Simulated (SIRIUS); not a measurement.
# TlF (I4/mmm) in SIRIUS: convergence with density cutoff

Aim: find how far density cutoff must go before the results for TlF settle, at PBE. This setting moves, with any that are tied to it; all else stays.

Everything below comes from runs of SIRIUS 7.10.0. Logs are shortened: lines on timing, memory, paths and dates and some standing lists are left out, and cuts for length are marked. The log counts tension as positive stress, the text compression.

### Step 1. Starting point

It takes space group I4/mmm (No. 139, tetragonal). Conventional cell: a = 3.804 Å, b = 3.804 Å, c = 6.120 Å, α = 90.00°, β = 90.00°, γ = 90.00°. Around Tl (site symmetry 4/mmm) lie 6 F at 2.69 to 3.06 Å. F (site symmetry 4/mmm) has 6 Tl at 2.69 to 3.06 Å as nearest neighbours.

### Step 2. With density cutoff 4262.5 eV

sirius.json reads:

```json
{
  "control": {
    "processing_unit": "cpu",
    "verbosity": 2,
    "num_bands_to_print": 17,
    "print_forces": true,
    "print_stress": true
  },
  "parameters": {
    "electronic_structure_method": "pseudopotential",
    "xc_functionals": ["XC_GGA_X_PBE", "XC_GGA_C_PBE"],
    "gk_cutoff": 7.8,
    "pw_cutoff": 17.7,
    "ngridk": [7, 7, 7],
    "shiftk": [0, 0, 0],
    "smearing": "fermi_dirac",
    "smearing_width": 0.0018374661,
    "num_bands": 17,
    "num_mag_dims": 0,
    "num_dft_iter": 100,
    "energy_tol": 1e-08,
    "density_tol": 1e-06
  },
  "iterative_solver": {
    "type": "davidson",
    "min_tolerance": 1e-10
  },
  "mixer": {
    "type": "anderson",
    "beta": 0.7,
    "max_history": 8
  },
  "settings": {
    "tol_ne": 1e-10
  },
  "unit_cell": {
    "lattice_vectors": [
      [-0.466844301383, 0.466844301383, 0.751074428092],
      [0.466844301383, -0.466844301383, 0.751074428092],
      [0.466844301383, 0.466844301383, -0.751074428092]
    ],
    "lattice_vectors_scale": 7.6990531498,
    "atom_coordinate_units": "lattice",
    "atom_types": ["Tl", "F"],
    "atom_files": {
      "Tl": "Tl.json",
      "F": "F.json"
    },
    "atoms": {
      "Tl": [
        [0.0, 0.0, 0.0]
      ],
      "F": [
        [0.5, 0.5, 0.0]
      ]
    }
  }
}
```

Potentials or basis: SSSP 1.3.0 PBE efficiency.

Started as:

```console
$ upf_to_json Tl_pbe_v1.2.uspp.F.UPF
$ upf_to_json f_pbe_v1.4.uspp.F.UPF
$ OMP_NUM_THREADS=1 sirius.scf --input=sirius.json --output=out.json --task=0
```

Run time: 70 s. Hardware: 1 thread of Arm Neoverse V2, shared host; peak memory 0.38 GiB.

What came out:

* Free energy: -2635.0609 eV
* Pressure: 2.2 GPa
* Band gap on the k mesh: 2.57 eV

### Step 3. With density cutoff 5388 eV

Edit sirius.json of step 2 so:

```diff
@@ -12,3 +12,3 @@
     "gk_cutoff": 7.8,
-    "pw_cutoff": 17.7,
+    "pw_cutoff": 19.9,
     "ngridk": [7, 7, 7],
@@ -37,7 +37,6 @@
     "lattice_vectors": [
-      [-0.466844301383, 0.466844301383, 0.751074428092],
-      [0.466844301383, -0.466844301383, 0.751074428092],
-      [0.466844301383, 0.466844301383, -0.751074428092]
+      [-3.594259089038, 3.594259089038, 5.782561941355],
+      [3.594259089038, -3.594259089038, 5.782561941355],
+      [3.594259089038, 3.594259089038, -5.782561941355]
     ],
-    "lattice_vectors_scale": 7.6990531498,
     "atom_coordinate_units": "lattice",
```

Potentials or basis: SSSP 1.3.0 PBE efficiency.

Started as:

```console
$ upf_to_json Tl_pbe_v1.2.uspp.F.UPF
$ upf_to_json f_pbe_v1.4.uspp.F.UPF
$ OMP_NUM_THREADS=1 sirius.scf --input=sirius.json --output=out.json --task=0
```

Run time: 72 s. Hardware: 1 thread of Arm Neoverse V2, shared host; peak memory 0.44 GiB.

The run converged. Its results:

```yaml
Free_energy: -2635.0603 eV
Pressure: 2.2 GPa
Band_gap_on_the_k_mesh: 2.57 eV
```

### Step 4. With density cutoff 6645.2 eV

Edit sirius.json of step 3 so:

```diff
@@ -12,3 +12,3 @@
     "gk_cutoff": 7.8,
-    "pw_cutoff": 19.9,
+    "pw_cutoff": 22.1,
     "ngridk": [7, 7, 7],
@@ -37,6 +37,7 @@
     "lattice_vectors": [
-      [-3.594259089038, 3.594259089038, 5.782561941355],
-      [3.594259089038, -3.594259089038, 5.782561941355],
-      [3.594259089038, 3.594259089038, -5.782561941355]
+      [-0.466844301383, 0.466844301383, 0.751074428092],
+      [0.466844301383, -0.466844301383, 0.751074428092],
+      [0.466844301383, 0.466844301383, -0.751074428092]
     ],
+    "lattice_vectors_scale": 7.6990531498,
     "atom_coordinate_units": "lattice",
```

Started as:

```console
$ upf_to_json Tl_pbe_v1.2.uspp.F.UPF
$ upf_to_json f_pbe_v1.4.uspp.F.UPF
$ OMP_NUM_THREADS=1 sirius.scf --input=sirius.json --output=out.json --task=0
```

Wall time 74 s (1 thread of Arm Neoverse V2, shared host); peak memory 0.51 GiB.

It converged, with:

- Free energy: -2635.0607 eV
- Pressure: 2.2 GPa
- Band gap on the k mesh: 2.57 eV

### Step 5. With density cutoff 8777.8 eV

Edit sirius.json of step 4 so:

```diff
@@ -12,3 +12,3 @@
     "gk_cutoff": 7.8,
-    "pw_cutoff": 22.1,
+    "pw_cutoff": 25.4,
     "ngridk": [7, 7, 7],
```

Started as:

```console
$ upf_to_json Tl_pbe_v1.2.uspp.F.UPF
$ upf_to_json f_pbe_v1.4.uspp.F.UPF
$ OMP_NUM_THREADS=1 sirius.scf --input=sirius.json --output=out.json --task=0
```

Run time: 73 s. Hardware: 1 thread of Arm Neoverse V2, shared host; peak memory 0.65 GiB.

Results (log left out):

```
Free energy            : -2635.0604 eV
Pressure               : 2.2 GPa
Band gap on the k mesh : 2.57 eV
```

### Step 6. With density cutoff 11206.9 eV

Edit sirius.json of step 5 so:

```diff
@@ -12,3 +12,3 @@
     "gk_cutoff": 7.8,
-    "pw_cutoff": 25.4,
+    "pw_cutoff": 28.7,
     "ngridk": [7, 7, 7],
@@ -37,7 +37,6 @@
     "lattice_vectors": [
-      [-0.466844301383, 0.466844301383, 0.751074428092],
-      [0.466844301383, -0.466844301383, 0.751074428092],
-      [0.466844301383, 0.466844301383, -0.751074428092]
+      [-3.594259089038, 3.594259089038, 5.782561941355],
+      [3.594259089038, -3.594259089038, 5.782561941355],
+      [3.594259089038, 3.594259089038, -5.782561941355]
     ],
-    "lattice_vectors_scale": 7.6990531498,
     "atom_coordinate_units": "lattice",
```

Potentials or basis: SSSP 1.3.0 PBE efficiency.

Started as:

```console
$ upf_to_json Tl_pbe_v1.2.uspp.F.UPF
$ upf_to_json f_pbe_v1.4.uspp.F.UPF
$ OMP_NUM_THREADS=1 sirius.scf --input=sirius.json --output=out.json --task=0
```

Run time: 78 s. Hardware: 1 thread of Arm Neoverse V2, shared host; peak memory 0.75 GiB.

Results (log left out):

| Property | Result |
| --- | --- |
| Free energy | -2635.0603 eV |
| Pressure | 2.2 GPa |
| Band gap on the k mesh | 2.57 eV |

### Step 7. With density cutoff 14996.7 eV

Edit sirius.json of step 6 so:

```diff
@@ -12,3 +12,3 @@
     "gk_cutoff": 7.8,
-    "pw_cutoff": 28.7,
+    "pw_cutoff": 33.2,
     "ngridk": [7, 7, 7],
```

Potentials or basis: SSSP 1.3.0 PBE efficiency.

Started as:

```console
$ upf_to_json Tl_pbe_v1.2.uspp.F.UPF
$ upf_to_json f_pbe_v1.4.uspp.F.UPF
$ OMP_NUM_THREADS=1 sirius.scf --input=sirius.json --output=out.json --task=0
```

Output:

```text
[info] SIRIUS version : 7.10.0
[info] number of MPI ranks           : 1
[info] MPI grid                      : 1 1
[info] maximum number of OMP threads : 1
[fft] FFT context for density and potential
[fft] =====================================
[fft]   comm size                             : 1
[fft]   plane wave cutoff                     : 33.2
[fft]   grid size                             : 90 90 90   total : 729000
[fft]   grid limits                           : -44 45   -44 45   -44 45
[fft]   number of G-vectors within the cutoff : 92339
[fft]   local number of G-vectors             : 92339
[fft]   number of G-shells                    : 12481
[fft] FFT context for coarse grid
[fft] =====================================
[fft]   comm size                             : 1
[fft]   plane wave cutoff                     : 15.6
[fft]   grid size                             : 45 45 45   total : 91125
[fft]   grid limits                           : -22 22   -22 22   -22 22
[fft]   number of G-vectors within the cutoff : 9563
[fft]   local number of G-vectors             : 9563
[fft]   number of G-shells                    : 1408
[unit cell] lattice vectors
[unit cell]   a1 :      -3.5942590890      3.5942590890      5.7825619414
[unit cell]   a2 :       3.5942590890     -3.5942590890      5.7825619414
[unit cell]   a3 :       3.5942590890      3.5942590890     -5.7825619414
[unit cell] reciprocal lattice vectors
[unit cell]   b1 :       0.0000000000      0.8740584849      0.5432873328
[unit cell]   b2 :       0.8740584849      0.0000000000      0.5432873328
[unit cell]   b3 :       0.8740584849      0.8740584849      0.0000000000
[unit cell] unit cell volume :       298.81269478 [a.u.^3]
[unit cell] 1/sqrt(omega)    :         0.05784962
[unit cell] MT volume        :         0.00000000 ( 0.00%)
[unit cell] IT volume        :       298.81269478 (100.00%)
[unit cell] number of atom types : 2
[unit cell] type id : 0 symbol : Tl mt_radius : 156.890929 num_atoms : 1
[unit cell] type id : 1 symbol :  F mt_radius : 206.066270 num_atoms : 1
[unit cell] total number of atoms : 2
[unit cell] number of symmetry classes : 2
[unit cell] number of PAW atoms : 0
[unit cell] atom id  type id  class id             position                      vector_field
[unit cell] ------------------------------------------------------------------------------------------
[unit cell]      0        0        0      0.00000   0.00000   0.00000      0.00000   0.00000   0.00000
[unit cell]      1        1        1      0.50000   0.50000   0.00000      0.00000   0.00000   0.00000
[unit cell] atom id         position (Cartesian, a.u.)
[unit cell] ---------------------------------------------
[unit cell]      0       0.000000    0.000000    0.000000
[unit cell]      1       0.000000    0.000000    5.782562
[unit cell] class id : 0 atom id : 0
[unit cell] class id : 1 atom id : 1
[unit cell] minimum bond length:     5.083050
[unit cell] total number of pseudo wave-functions: 13
[sym] space group number   : 139
[sym] international symbol : I4/mmm
[... 408 lines left out ...]
[find] ewald contribution             :     -56.15313217
[find] PAW contribution               :       0.00000000
[find] smearing (-TS)                 :      -0.00000000
[find] SCF correction                 :      -0.00000088
[find] Total energy                   :     -96.83667945 (Ha),    -193.67335889 (Ry)
[find] Free energy (E-TS)             :     -96.83667945 (Ha),    -193.67335889 (Ry)
[find] band gap (eV)                  :       2.56876106
[find] Efermi                         :       0.24559953
[find] iteration : 21, RMS : 1.600194868095e-08, energy difference : -6.636469151999e-12
[find] Hartree energy of density residual : 1.654597219109e-14
[find] bands are converged : false
[find] iterative solver converged : true
[find] converged after 22 SCF iterations!
[find] Charges and magnetic moments
[find] --------------------------------------------------------------------------------
[find] total charge          : 20.000000
[find] Energy
[find] --------------------------------------------------------------------------------
[find] valence_eval_sum               :      -1.77413502
[find] <rho|V^{XC}>                   :     -16.87179983
[find] <rho|E^{XC}>                   :     -35.72207480
[find] <mag|B^{XC}>                   :       0.00000000
[find] <rho|V^{H}>                    :      40.11827280
[find] one-electron contribution      :     -25.02060799 (Ha),     -50.04121599 (Ry)
[find] hartree contribution           :      20.05913640
[find] xc contribution                :     -35.72207480
[find] ewald contribution             :     -56.15313217
[find] PAW contribution               :       0.00000000
[find] smearing (-TS)                 :      -0.00000000
[find] SCF correction                 :      -0.00000088
[find] Total energy                   :     -96.83667945 (Ha),    -193.67335889 (Ry)
[find] Free energy (E-TS)             :     -96.83667945 (Ha),    -193.67335889 (Ry)
[find] band gap (eV)                  :       2.56876106
[find] Efermi                         :       0.24559953
[ground_state] === stress tensor components [kbar] ===
[ground_state] === stress_kin ===
[ground_state] -10086.526584    0.000000   -0.000000
[ground_state]     0.000000-10086.526584   -0.000000
[ground_state]    -0.000000   -0.000000-10068.146913
[ground_state] === stress_har ===
[ground_state] -8011.540819    0.000000    0.000000
[ground_state]     0.000000-8011.540819   -0.000000
[ground_state]     0.000000   -0.000000-3727.086312
[ground_state] === stress_ewald ===
[ground_state] 16250.156214   -0.000000    0.000000
[ground_state]    -0.00000016250.156214    0.000000
[ground_state]     0.000000    0.00000022787.899843
[ground_state] === stress_vloc ===
[ground_state]  3676.675487   -0.000000   -0.000000
[ground_state]    -0.000000 3676.675487   -0.000000
[ground_state]    -0.000000   -0.000000-7209.228929
[ground_state] === stress_xc ===
[ground_state] -18205.166019    0.000000   -0.000000
[ground_state]     0.000000-18205.166019   -0.000000
[ground_state]    -0.000000   -0.000000-18194.355994
[ground_state] === stress_core ===
[ground_state] 23824.857138   -0.000000    0.000000
[ground_state]    -0.00000023824.857138    0.000000
[ground_state]     0.000000    0.00000023821.752981
[ground_state] === stress_nonloc ===
[ground_state]  -543.591383    0.000000   -0.000000
[ground_state]     0.000000 -543.591383   -0.000000
[ground_state]    -0.000000   -0.000000 -492.598418
[ground_state] === stress_us ===
[ground_state] -6941.412315    0.000000   -0.000000
[ground_state]     0.000000-6941.412315   -0.000000
[ground_state]    -0.000000   -0.000000-6911.049647
[ground_state] === stress_us_nl ===
[ground_state] -7485.003698    0.000000   -0.000000
[ground_state]     0.000000-7485.003698   -0.000000
[ground_state]    -0.000000   -0.000000-7403.648064
[ground_state] === stress_total ===
[ground_state]   -36.548282    0.000000    0.000000
[ground_state]     0.000000  -36.548282   -0.000000
[ground_state]     0.000000   -0.000000    7.186610
[ground_state] ==== total Forces in Ha/bohr =====
[ground_state] atom:    0, force:       0.0000000      0.0000000      0.0000000
[ground_state] atom:    1, force:       0.0000000      0.0000000      0.0000000
[ground_state] ==== ultrasoft contribution from Qij =====
[ground_state] atom:    0, force:       0.0000000      0.0000000      0.0000000
[ground_state] atom:    1, force:       0.0000000      0.0000000      0.0000000
[ground_state] ==== non-local contribution from Beta-projector =====
[ground_state] atom:    0, force:       0.0000000      0.0000000      0.0000000
[ground_state] atom:    1, force:       0.0000000      0.0000000      0.0000000
[ground_state] ==== contribution from local potential =====
[ground_state] atom:    0, force:       0.0000000      0.0000000      0.0000000
[ground_state] atom:    1, force:       0.0000000      0.0000000      0.0000000
[ground_state] ==== contribution from core density =====
[ground_state] atom:    0, force:       0.0000000      0.0000000      0.0000000
[ground_state] atom:    1, force:       0.0000000      0.0000000      0.0000000
[ground_state] ==== Ewald forces from ions =====
[ground_state] atom:    0, force:       0.0000000      0.0000000      0.0000000
[ground_state] atom:    1, force:       0.0000000      0.0000000      0.0000000
[~DFT_ground_state] local op. applied: 32946
[~DFT_ground_state] evp. work count: 7973.81
[~DFT_ground_state] number of iterative solver steps: 2692
```

Wall time 84 s (1 thread of Arm Neoverse V2, shared host); peak memory 1.1 GiB.

What came out:

* Free energy: -2635.0603 eV
* Pressure: 2.2 GPa
* Band gap on the k mesh: 2.57 eV

### Step 8. The series at a glance

```csv
density cutoff,"energy less the tightest run, at zero smearing (meV/atom)",SCF cycles,CPU time (s),peak memory (GiB)
4262.5 eV,-0.31,22,70,0.38
5388 eV,-0.02,22,72,0.44
6645.2 eV,-0.21,22,74,0.51
8777.8 eV,-0.07,22,73,0.65
11206.9 eV,-0.02,22,78,0.75
14996.7 eV,0.00,22,84,1.1
```

Against the tightest run, the energy stays within 1 meV/atom from 4262.5 eV on. The tightest run that finished is the yardstick and may itself not be fully converged.

Caveats: spin-orbit coupling is left out, which as a rule narrows the gap of such compounds by several tenths of an eV; an odd mesh through Γ misses points on the zone boundary, where band edges often lie.
